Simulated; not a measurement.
Input and command of a calculation (plane waves; scalar-relativistic PAW potentials unless the input names others):

```yaml
crystal:
  lattice:
    - [5.1495323672, -0.0405027774, 0.0077113149]
    - [-2.6098426177, 4.4023266667, -0.0084545903]
    - [0.0084360722, -0.0058094937, 5.6158726142]
  atoms:
    - { symbol: Si, position: [0.5044898876, -0.0102045689, 0.0013279934] }
    - { symbol: Si, position: [0.4917599646, 0.4977508323, 0.3240325184] }
    - { symbol: Si, position: [0.0068326491, 0.4962782451, 0.6647794602] }
    - { symbol: O, position: [0.4142967149, 0.207171169, 0.1627454374] }
    - { symbol: O, position: [0.202324466, 0.4137808277, 0.5062080988] }
    - { symbol: O, position: [0.7987189796, 0.2117567902, 0.8396467256] }
    - { symbol: O, position: [0.5834301629, 0.8001956471, 0.169280939] }
    - { symbol: O, position: [0.7896236637, 0.5890511854, 0.4970391924] }
    - { symbol: O, position: [0.2085235116, 0.7942198721, 0.8349396349] }
basis:
  ecutwfc: "50 eV"
kpoints:
  mp_grid: { grid: [6, 6, 4] }
hamiltonian:
  xc: pbe
scf:
  occupations: { method: gaussian, width: 0.05 }
  max_iter: 80
output:
  forces: true
  eigenvalues: true
  stress: true
```

```bash
dft run input.yaml --threads 2 --pin off --max-ram 5120MiB --backend cpu --events-out ev --progress --plain --runs-dir out
```

Abridged log:
```
Pseudopotentials: kind: paw
Pseudopotential: Si, paw, valence charge 4, recommended cutoff 420 eV (normal)
Pseudopotential: O, paw, valence charge 6, recommended cutoff 420 eV (normal)
Functional definition: PBE
Crystal: 9 atoms, lattice volume = 126.717 Å³
Basis set: ecut = 50 eV, 91 PW (Γ), exchange–correlation on 24×24×30 points (8 copies of the dense FFT grid, shifted against one another)
Bands: 33, of which v1, the nominal top of the filled ones, is band 24 counted from 1 (23 counted from 0)
Symmetry: 1 space group operations
Space group: P1 (ITA 1), of the structure as read, at distance tolerance 5.0e-5 Å
k-points: 76 of 144 (time reversal used)
Initial density: superposition of atomic densities (neutral atoms: chi_scale 0, normalization atom), corrected by the library's trained network
Initial wavefunctions: pseudopotential atomic-orbital guess
Functional: x = pbe(κ = 0.804, μ = 0.21951497), c = pbe(β = 0.06672455)
SCF iter   1: F=—  HF=-4980.121318 eV  |F-HF|=—  |Δ(HF+E_count)|=         —  Δρ=6.97e-1  dr2=5.12e2  ethr=1.77e-3  ⟨swp⟩=1.0  Hψ=7711  notcnv=0
SCF iter   2: F=—  HF=-4630.089881 eV  |F-HF|=—  |Δ(HF+E_count)|=    3.50e2  Δρ=8.78e-2  dr2=1.20e1  ethr=1.77e-3  ⟨swp⟩=4.2  Hψ=8004  notcnv=0  defer=243
SCF iter   3: F=—  HF=-4624.770306 eV  |F-HF|=—  |Δ(HF+E_count)|=    5.32e0  Δρ=2.68e-2  dr2=1.01e0  ethr=1.77e-3  ⟨swp⟩=3.1  Hψ=5451  notcnv=0  defer=197
automatic band count: iteration 3 solves 32 bands in place of 33: the levels show a gap, and the empty bands left out lie too high to hold charge; the band table lists the bands solved (type scf.n_extra_bands for more)
SCF iter   4: F=—  HF=-4625.000984 eV  |F-HF|=—  |Δ(HF+E_count)|=   2.31e-1  Δρ=3.73e-3  dr2=2.35e-2  ethr=1.77e-3  ⟨swp⟩=3.1  Hψ=3996  notcnv=0  defer=123
automatic band count: iteration 4 solves 31 bands in place of 32: the levels show a gap, and the empty bands left out lie too high to hold charge; the band table lists the bands solved (type scf.n_extra_bands for more)
SCF iter   5: F=—  HF=-4624.991292 eV  |F-HF|=—  |Δ(HF+E_count)|=   9.69e-3  Δρ=6.12e-4  dr2=1.21e-3  ethr=4.89e-5  ⟨swp⟩=2.2  Hψ=3648  notcnv=0  defer=129
SCF iter   6: F=—  HF=-4624.990837 eV  |F-HF|=—  |Δ(HF+E_count)|=   4.55e-4  Δρ=1.35e-4  dr2=4.01e-5  ethr=2.53e-6  ⟨swp⟩=2.0  Hψ=3529  notcnv=0  defer=129
SCF iter   7: F=—  HF=-4625.228168 eV  |F-HF|=—  |Δ(HF+E_count)|=   2.37e-1  Δρ=7.43e-5  dr2=9.53e-6  ethr=8.36e-8  ⟨swp⟩=3.0  Hψ=4727  notcnv=0  defer=129
SCF iter   8: F=—  HF=-4625.228166 eV  |F-HF|=—  |Δ(HF+E_count)|=   2.24e-6  Δρ=1.36e-5  dr2=2.72e-7  ethr=1.99e-8  ⟨swp⟩=2.0  Hψ=3514  notcnv=0  defer=129
SCF iter   9: F=-4625.228166 eV  HF=-4625.228166 eV  |F-HF|=7.06e-9  |Δ(HF+E_count)|=   1.66e-8  Δρ=2.15e-6  dr2=1.10e-8  ethr=2.08e-10  ⟨swp⟩=11.3  Hψ=11174  notcnv=0
SCF 1 converged in 9 iterations: F = -4625.228166 eV  dr2 = 1.10e-8
SCF converged after 9 iterations
Free energy (F): -4625.228166 eV
Harris-Foulkes:  -4625.228166 eV  (|F-HF|=7.06e-9)
Internal energy: -4625.228166 eV  (E = F + TS)
E sigma→0 (E₀):  -4625.228166 eV
Fermi energy:    8.518669 eV
--- Forces (eV/Å), atoms counted from 1 ---
  atom   1  Si    -7.06852984     6.33554430    -3.55522677
  atom   2  Si    -0.64506144    -0.19894877     5.61650606
  atom   3  Si   -13.97242595     4.97107068    -1.12118418
  atom   4  O     -5.96385710   -11.19764551    -5.30949003
  atom   5  O     12.75663578   -12.89481118    -7.68739295
  atom   6  O      9.75610540    -4.56234653     1.79876511
  atom   7  O     15.85006156     2.36040488     7.92255594
  atom   8  O      2.63093845     9.26319298     3.13288057
  atom   9  O    -13.35410330     5.94014781    -0.78750151
--- Stress (GPa, compression-positive) ---
      168.853692     -11.005991      -6.328302
      -11.005991     181.147987      -6.137941
       -6.328302      -6.137940     170.462490
  P = ⅓ Tr σ = 173.4881 GPa (1734.881 kbar)
```

Task: What should be changed?

Result: The fault is a cutoff far too low (basis.ecutwfc: 420 → "50 eV", the first being the value of the sound run). Setting it back cures it. The log, from which this was withheld above, says: «Warning: basis.ecutwfc = 50 eV is below the records' recommended 420 eV, and the density's cutoff is lower with it unless basis.ecutrho_ratio is high enough to keep the records' density cutoff: compare with a run at a higher cutoff» The run converged all the same, with an energy at zero smearing 77.4 eV/atom above the reference's, pressure 173.49 GPa, largest force 19.700 eV/Å, gap on the mesh 0.61 eV, so convergence alone doesn't show that an input is right. A reference run from the same start on usual settings converged with pressure -0.43 GPa, largest force 3.693 eV/Å, gap on the mesh 5.29 eV.

Time: 1.4 s on 2 threads of Intel(R) Xeon(R) CPU @ 2.60GHz (Ice Lake) (shared host), peak memory 0.31 GiB.